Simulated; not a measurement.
**Ag as a strained film**

All numbers below come from an electronic-structure code, DFT PBEsol, scalar-relativistic, plane waves, PAW. (420 eV cutoff, 18×18×14 k-mesh, Gaussian smearing of 0.10 eV, no spin polarisation)

The relaxed crystal:

```
Ag
1.0
     2.02722    2.02722    0.00000
    -2.02722    2.02722    0.00000
     0.00000    0.00000    4.05444
Ag
2
Direct
  0.00000 0.00000 0.00000
  0.50000 0.50000 0.50000
```

The a-b plane is strained alike in both directions, as on a substrate, while c and the atoms relax within the symmetry that the strain leaves. Stress is positive in compression; energies are free energies at the smearing used, per atom. In a metal the modulus and the response of c depend on the k mesh and the smearing, and in simple metals such as Al they can be off by tens of per cent.

| strain (%) | c (Å) | σ in plane (GPa) | ΔE (meV/atom) |
| --- | --- | --- | --- |
| -4.5 | 4.3135 | 6.73 | 29.42 |
| -3.0 | 4.2237 | 4.09 | 12.57 |
| -1.5 | 4.1356 | 1.93 | 3.14 |
| +0.0 | 4.0544 | 0.04 | 0.00 |
| +1.5 | 3.9611 | -1.20 | 1.49 |
| +3.0 | 3.8684 | -2.02 | 6.59 |
| +4.5 | 3.7772 | -2.61 | 13.83 |

Question: Get the biaxial modulus twice, from the stresses and from the energies of the innermost pair.

Answer: From stress: M = −Δσ/Δε = (1.93 − (-1.20)) / 0.030 = 104 GPa. Two in-plane directions each store σε/2, so the energy density is Mε²: M = (mean ΔE)/(V ε²) = 2.32 meV / (16.662 Å³ × 0.015²) × 0.16022 GPa Å³/meV = 99 GPa. The two differ by 5 %: energies of a few meV carry noise.

Question: How well does Mε², with M from the stresses, predict the outermost points?

Answer: 22.0 meV predicted against 29.4 computed at -4.5 %; 22.0 meV predicted against 13.8 computed at +4.5 %. Compression costs more than stretching, the usual sign of bonds that stiffen as they shorten.

Question: How does c respond, and up to what thickness can a film with 1 % or 2 % misfit stay coherent on a thick substrate?

Answer: c answers with ε_c = −1.44 ε. In an isotropic solid that ratio is 2ν/(1 − ν), so ν = r/(2 + r) = 0.42. A film of thickness h stores Mε²h per area, 10.4 mJ/m² per nm at 1 %. The Matthews–Blakeslee balance for pure edge misfit dislocations, h = b/(8πf(1 + ν)) × (ln(h/b) + 1), with b taken as the in-plane vector a = 2.87 Å, solved by iteration, gives 2.6 nm at f = 1 % and 0.8 nm at 2 %. This is an isotropic estimate in which the moduli cancel; the real Burgers vector, glide system, anisotropy and slow kinetics can shift it by a factor of a few, mostly upward.

Wall-clock times with 2 atoms in the input, where recorded: PBEsol single point, 6.1 s; PBEsol cell relaxation (6 runs), 34 to 59 s each. They ran on one thread of Intel Xeon 6975P-C (Granite Rapids). Launch command: `dft run input.yaml --threads 1 --pin off --max-ram 2560MiB --backend cpu --events-out ev --progress --plain --runs-dir out`. Each time covers all that its run computed. The hosts were shared, so the times are rough. The program was a development build.
